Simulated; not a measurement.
Here is a calculation.

File input.yaml:

```yaml
crystal:
  lattice:
    - [4.3113997005, 0.0, 0.0]
    - [-2.1556998503, 3.7337816665, 0.0]
    - [0.0, 0.0, 7.08878558]
  atoms:
    - { symbol: In, position: [0.3333333333, 0.6666666667, 0.00058814] }
    - { symbol: In, position: [0.6666666667, 0.3333333333, 0.50058814] }
    - { symbol: As, position: [0.3333333333, 0.6666666667, 0.37491186] }
    - { symbol: As, position: [0.6666666667, 0.3333333333, 0.87491186] }
hamiltonian:
  xc: pbe
  pseudopotentials: { kind: paw }
kpoints:
  mp_grid: { grid: [7, 7, 4] }
scf:
  occupations: { method: gaussian, width: 0.013 }
output:
  forces: true
  stress: true
  eigenvalues: true
  write_density: true
  write_potential: true
  elf: true
  volumetric_format: npy
```

Potentials or basis: built-in PAW.

Launch:

```bash
$ dft run input.yaml --threads 2 --pin off --max-ram 5632MiB --backend cpu --events-out ev --progress --plain --runs-dir out
```

Q: What does it give for the band gap on the k mesh?

A: None (metal or under the smearing width).

Q: Estimate the largest force.

A: 0.010 eV/Å.

Forces on the atoms (eV/Å):
```
In   0.000  0.000  0.010
In   0.000  0.000  0.010
As   0.000  0.000 -0.010
As   0.000  0.000 -0.010
```

Caveat: this crystal is a semiconductor, whose small gap the functional closes, so the metal is an error of the method.

Cost: the PBE single point behind this (4 atoms in its input) took 9.6 s (wall time) on 2 threads of Intel Xeon at 2.5 GHz (Skylake/Cascade Lake), with a peak memory of 0.42 GiB. The host was shared, and the program was a development build.
